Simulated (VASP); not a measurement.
# CdI2 in VASP: reference runs

How does CdI2 come out in PBE? The cell is run as given.

Program: VASP 6.6.1. These are calculated values, not measurements. Logs are shortened: lines on timing, memory, paths and dates and some standing lists are left out, and cuts for length are marked.

## Step 1: The cell of the first run

The cell holds a slab with vacuum, 12 atoms: a = 4.244 Å, b = 8.066 Å, c = 25.264 Å, α = 90.00°, β = 90.00°, γ = 105.25°.

## Step 2: Single point, PBE (the (0 1 1) slab of CdI2, cut from the database cell, not relaxed)

INCAR reads:

```
ALGO     = Normal         # electronic algorithm
DIPOL    = 0.5 0.5 0.500
EDIFF    = 1E-7           # SCF threshold, eV
ENCUT    = 520            # plane-wave cutoff, eV
GGA      = PE             # functional
IDIPOL   = 3            
ISIF     = 2              # what is computed and relaxed
ISMEAR   = -1             # smearing method
LASPH    = T              # aspherical terms in the spheres
LCHARG   = F              # write CHGCAR
LDIPOL   = T            
LREAL    = F              # projectors in reciprocal space
LWAVE    = F              # write WAVECAR
NBANDS   = 64             # bands
NELM     = 80             # most SCF steps
PREC     = Accurate       # precision mode
SIGMA    = 0.05           # smearing width, eV
```

KPOINTS reads:

```
k-points
0
Gamma
  7 7 1
```

POSCAR reads:

```
CdI2
1.0
    4.2439992147      0.0000000000      0.0000000000
   -2.1219996073      7.7816789962      0.0000000000
    0.0000000000      0.0000000000     25.2639646093
I Cd
8 4
Direct
    0.0224431514      0.0448863028      0.2968655204
    0.7544744888      0.5089489777      0.3184424679
    0.4109019715      0.8218039430      0.4250961910
    0.1429333089      0.2858666180      0.4466731385
    0.7993607917      0.5987215833      0.5533268615
    0.5313921290      0.0627842582      0.5749038090
    0.1878196118      0.3756392235      0.6815575321
    0.9198509491      0.8397018984      0.7031344796
    0.3884588201      0.7769176402      0.3076539941
    0.7769176402      0.5538352805      0.4358846647
    0.1653764603      0.3307529207      0.5641153353
    0.5538352804      0.1076705610      0.6923460059
```

Potentials or basis: VASP PAW PBE potentials, release 64 (I, Cd).

On the command line:

```
$ cat potpaw_PBE.64/I/POTCAR potpaw_PBE.64/Cd/POTCAR > POTCAR
$ mpirun -np 1 vasp_std > vasp.out
```

OUTCAR:

```text
EDIFF = 1E-7
   ENCUT = 520
   GGA = PE
   ISIF = 2
   ISMEAR = -1
   LASPH = T
   LREAL = F
   NELM = 80
   PREC = Accurate

 ion  position               nearest neighbor table
   1  0.022  0.045  0.297-   9 2.99   9 2.99
   2  0.754  0.509  0.318-  10 2.99   9 2.99   9 2.99
   3  0.411  0.822  0.425-  10 2.99  10 2.99   9 2.99
   4  0.143  0.286  0.447-  11 2.99  10 2.99  10 2.99
   5  0.799  0.599  0.553-  10 2.99  11 2.99  11 2.99
   6  0.531  0.063  0.575-  11 2.99  11 2.99  12 2.99
   7  0.188  0.376  0.682-  11 2.99  12 2.99  12 2.99
   8  0.920  0.840  0.703-  12 2.99  12 2.99
   9  0.388  0.777  0.308-   2 2.99   2 2.99   1 2.99   1 2.99   3 2.99
  10  0.777  0.554  0.436-   5 2.99   2 2.99   3 2.99   4 2.99   3 2.99   4 2.99
  11  0.165  0.331  0.564-   4 2.99   7 2.99   6 2.99   6 2.99   5 2.99   5 2.99
  12  0.554  0.108  0.692-   7 2.99   8 2.99   8 2.99   7 2.99   6 2.99

  LATTYP: Found a base centered orthorhombic cell.
 ALAT       =     4.2439992147
 B/A-ratio  =     3.6671444091
 C/A-ratio  =     5.9528674091

  Lattice vectors:

 A1 = (   2.1219996073,  -7.7816789962,   0.0000000000)
 A2 = (   2.1219996074,   7.7816789962,   0.0000000000)
 A3 = (   0.0000000000,   0.0000000000,  25.2639646093)

Analysis of symmetry for initial positions (statically):
=====================================================================
 Subroutine PRICEL returns:
 Original cell was already a primitive cell.

 Routine SETGRP: Setting up the symmetry group for a
 base centered orthorhombic supercell.

 Subroutine GETGRP returns: Found  4 space group operations
 (whereof  2 operations were pure point group operations)
 out of a pool of  8 trial point group operations.

The static configuration has the point symmetry C_1h.
 The point group associated with its full space group is C_2h.

Analysis of symmetry for dynamics (positions and initial velocities):
=====================================================================
 Subroutine PRICEL returns:
 Original cell was already a primitive cell.

 Routine SETGRP: Setting up the symmetry group for a
 base centered orthorhombic supercell.

 Subroutine GETGRP returns: Found  4 space group operations
 (whereof  2 operations were pure point group operations)
 out of a pool of  8 trial point group operations.

The dynamic configuration has the point symmetry C_1h.
 The point group associated with its full space group is C_2h.

 Subroutine INISYM returns: Found  4 space group operations
 (whereof  2 operations are pure point group operations),
 and found     1 'primitive' translations

----------------------------------------------------------------------------------------

                                     Primitive cell

  volume of cell :     834.3535

  direct lattice vectors                    reciprocal lattice vectors
     4.243999215  0.000000000  0.000000000     0.235626811  0.064253486  0.000000000
    -2.121999607  7.781678996  0.000000000     0.000000000  0.128506971  0.000000000
     0.000000000  0.000000000 25.263964609     0.000000000  0.000000000  0.039582069

  length of vectors
     4.243999215  8.065817400 25.263964609     0.244230433  0.128506971  0.039582069

  position of ions in fractional coordinates (direct lattice)
     0.022443151  0.044886303  0.296865520
     0.754474489  0.508948978  0.318442468
     0.410901972  0.821803943  0.425096191
     0.142933309  0.285866618  0.446673139
     0.799360792  0.598721583  0.553326861
     0.531392129  0.062784258  0.574903809
     0.187819612  0.375639224  0.681557532
     0.919850949  0.839701898  0.703134480
     0.388458820  0.776917640  0.307653994
     0.776917640  0.553835281  0.435884665
     0.165376460  0.330752921  0.564115335
     0.553835280  0.107670561  0.692346006

  ion indices of the primitive-cell ions
   primitive index   ion index
                 1           1
                 2           2
                 3           3
                 4           4
                 5           5
                 6           6
                 7           7
                 8           8
                 9           9
                10          10
                11          11
                12          12

----------------------------------------------------------------------------------------

 KPOINTS: k-points

Automatic generation of k-mesh.
 Grid dimensions read from file:
 generate k-points for:    7    7    1

 Generating k-lattice:

  Cartesian coordinates                     Fractional coordinates (reciprocal lattice)
     0.033660973  0.009179069  0.000000000     0.142857143  0.000000000  0.000000000
     0.000000000  0.018358139  0.000000000     0.000000000  0.142857143  0.000000000
     0.000000000  0.000000000  0.039582069     0.000000000  0.000000000  1.000000000

  Length of vectors
     0.034890062  0.018358139  0.039582069

  Shift w.r.t. Gamma in fractional coordinates (k-lattice)
     0.000000000  0.000000000  0.000000000

 Subroutine IBZKPT returns following result:
 ===========================================

 Found     16 irreducible k-points:

 Following reciprocal coordinates:
            Coordinates               Weight
  0.000000  0.000000  0.000000      1.000000
  0.142857  0.000000  0.000000      4.000000
  0.285714  0.000000  0.000000      4.000000
  0.428571  0.000000  0.000000      4.000000
  0.000000  0.142857  0.000000      2.000000
  0.142857  0.142857  0.000000      4.000000
[... 8 lines left out ...]
  0.000000  0.428571  0.000000      2.000000
  0.142857  0.428571  0.000000      2.000000
   k-points           NKPTS =     16   k-points in BZ     NKDIM =     16   number of bands    NBANDS=     64
   number of dos      NEDOS =    301   number of ions     NIONS =     12
   total plane-waves  NPLWV = 368640
   dimension x,y,z NGX =    32 NGY =   60 NGZ =  192
   dimension x,y,z NGXF=    64 NGYF=  120 NGZF=  384
   ions per type =               8   4
   NGX,Y,Z   is equivalent  to a cutoff of  12.54, 12.37, 12.63 a.u.
   NGXF,Y,Z  is equivalent  to a cutoff of  25.07, 24.73, 25.27 a.u.
 SYSTEM =  unknown system
   PREC   = accura    normal or accurate (medium, high low for compatibility)
   ISTART =      0    job   : 0-new  1-cont  2-samecut
   ICHARG =      2    charge: 1-file 2-atom 10-const
   ISPIN  =      1    spin polarized calculation?
   LNONCOLLINEAR =      F non collinear calculations
   LSORBIT =      F    spin-orbit coupling
   LASPH  =      T    aspherical Exc in radial PAW
   ENCUT  =  520.0 eV  38.22 Ry    6.18 a.u.   7.89 15.00 46.97*2*pi/ulx,y,z
   NELM   =     80;   NELMIN=  2; NELMDL= -5     # of ELM steps
   EDIFF  = 0.1E-06   stopping-criterion for ELM
   LREAL  =      F    real-space projection
   EDIFFG = 0.1E-05   stopping-criterion for IOM
   NSW    =      0    number of steps for IOM
   IBRION =     -1    ionic relax: 0-MD 1-quasi-New 2-CG
   NFREE  =      0    steps in history (QN), initial steepest desc. (CG)
   ISIF   =      2    stress and relaxation
   ISYM   =      2    0-nonsym 1-usesym 2-fastsym
   POTIM  = 0.5000    time-step for ionic-motion
   TEBEG  =    0.0;   TEEND  =   0.0 temperature during run
   PSTRESS=    0.0 pullay stress
   NELECT =     104.0000    total number of electrons
   NUPDOWN=      -1.0000    fix difference up-down
   EMIN   =  10.00;   EMAX   =-10.00  energy-range for DOS
   EFERMI =   0.00;   METHOD = LEGACY
   ISMEAR =    -1;   SIGMA  =   0.05  broadening in eV -4-tet -1-fermi 0-gaus
   EFERMI_NEDOS =   21; number of points for ismear=-14 and -15
   IALGO  =     38    algorithm
   IMIX   =      4    mixing-type and parameters
     AMIX     =   0.40;   BMIX     =  1.00
     AMIX_MAG =   1.60;   BMIX_MAG =  1.00
  volume/ion in A,a.u.               =      69.53       469.21
  Fermi-wavevector in a.u.,A,eV,Ry     =   0.817779  1.545378  9.099064  0.668762
  Thomas-Fermi vector in A             =   1.928288
   LORBIT       =      0    0 simple, 1 ext, 2 COOP (PROOUT), +10 PAW based schemes
   GGA     = PE    functional components
   LHFCALC =     F    Hartree Fock is set to
   AEXX    =    0.0000 exact exchange contribution
   IVDW    =     0    specifies the selected vdW correction
   LEPSILON=     F    determine dielectric tensor
   LRPA    =     F    only Hartree local field effects (RPA)
 non-spin polarized calculation
  energy-cutoff  :      520.00
  volume of cell :      834.35
 maximum number of plane-waves:     22511
   NGX = 15   NGY = 29   NGZ = 93

 dipolmoment           0.000000      0.000000     -0.000000 electrons x Angstroem

 number of electron     104.0000007 magnetization

 dipolmoment           0.000000      0.000000      0.000003 electrons x Angstroem

 Free energy of the ion-electron system (eV)
  ---------------------------------------------------
  ext. energy  EPLUGINS =         0.00000000
  ---------------------------------------------------
  free energy    TOTEN  =       -21.42099903 eV

  energy without entropy =      -21.42099903  energy(sigma->0) =      -21.42099903

 E-fermi :  -0.7318     XC(G=0):  -4.8446

 val. band max:       -1.7389042504   @ k =   0.0000   0.4286   0.0000
 cond. band min:       0.2453335542   @ k =   0.4286   0.2857   0.0000
 fundamental gap:      1.9842378047
 Fermi energy:        -0.7318241021

 k-point     1 :       0.0000    0.0000    0.0000
  band No.  band energies     occupation
      1     -13.9492      2.00000
      2     -13.8214      2.00000
      3     -13.6063      2.00000
      4     -13.4159      2.00000
      5     -13.2718      2.00000
      6     -13.2530      2.00000
[... 1061 lines left out ...]
     63       4.4046      0.00000
     64       4.4224      0.00000

------------------------ aborting loop because EDIFF is reached ----------------------------------------

 vacuum level on the upper side and lower side of the slab       (xc-potential included)        -0.075        -0.075

  FORCE on cell =-STRESS in cart. coord.  units (eV):
  Direction    XX          YY          ZZ          XY          YZ          ZX
  --------------------------------------------------------------------------------------
  -------------------------------------------------------------------------------------
  Total        1.6531136      1.1843013      5.0933946      0.0000000      0.5047167      0.0000000
  in kB        3.1744111      2.2741687      9.7806518      0.0000000      0.9691883      0.0000000
  external PRESSURE =       5.0764105 kB  Pullay stress =       0.0000000 kB

 VOLUME and BASIS-vectors are now :
 -----------------------------------------------------------------------------
  energy-cutoff  :      520.00
  volume of cell :      834.35
      direct lattice vectors                 reciprocal lattice vectors
     4.243999215  0.000000000  0.000000000     0.235626811  0.064253486  0.000000000
    -2.121999607  7.781678996  0.000000000     0.000000000  0.128506971  0.000000000
     0.000000000  0.000000000 25.263964609     0.000000000  0.000000000  0.039582069

 POSITION                                       TOTAL-FORCE (eV/Angst)
 -----------------------------------------------------------------------------------
      0.00000      0.34929      7.50000        -0.000000     -0.534435     -0.357349
      2.12200      3.96048      8.04512        -0.000000     -0.051186     -0.544992
      0.00000      6.39501     10.73962         0.000000      0.032216      0.116494
     -0.00000      2.22452     11.28473        -0.000000     -0.101952     -0.123843
      2.12200      4.65906     13.97923         0.000000      0.101952      0.123843
      2.12200      0.48857     14.52435        -0.000000     -0.032216     -0.116494
      0.00000      2.92310     17.21885         0.000000      0.051186      0.544992
      2.12200      6.53429     17.76396         0.000000      0.534435      0.357349
      0.00000      6.04572      7.77256         0.000000      0.557140      0.307897
      2.12200      4.30977     11.01217         0.000000      0.059219      0.140990
     -0.00000      2.57381     14.25179        -0.000000     -0.059219     -0.140990
      2.12200      0.83786     17.49140        -0.000000     -0.557140     -0.307897
 -----------------------------------------------------------------------------------
    total drift:                                0.000010      0.000014      0.000110

  FREE ENERGIE OF THE ION-ELECTRON SYSTEM (eV)
  ---------------------------------------------------
  free  energy   TOTEN  =       -21.4209990325 eV

  energy  without entropy=      -21.4209990313  energy(sigma->0) =      -21.42099903

 vacuum level on the upper side and lower side of the slab         4.015         4.015
```

It took 12 min on 1 thread of AMD EPYC 9R45 (Zen 5), shared host; peak memory 1.1 GiB.

Results:

| Property | Result |
| --- | --- |
| Free energy | -21.4210 eV |
| Largest force | 0.643 eV/Å |
| Band gap on the k mesh | 1.98 eV, indirect (least direct gap 2.12 eV) |

Forces in eV/Å, atoms in the order of the input:
```
I    0.000 -0.534 -0.357
I    0.000 -0.051 -0.545
I    0.000  0.032  0.116
I    0.000 -0.102 -0.124
I    0.000  0.102  0.124
I    0.000 -0.032 -0.116
I    0.000  0.051  0.545
I    0.000  0.534  0.357
Cd   0.000  0.557  0.308
Cd   0.000  0.059  0.141
Cd   0.000 -0.059 -0.141
Cd   0.000 -0.557 -0.308
```

Levels at points of the mesh, in eV from the valence-band top:
```tsv
k point	band 49	band 50	band 51	band 52	band 53	band 54	band 55	band 56
(0.00, 0.00, 0.00)	-0.34	-0.29	-0.16	-0.11	2.01	2.13	2.52	2.72
```

Caveat: spin-orbit coupling is left out, which moves the levels of the heavy elements.
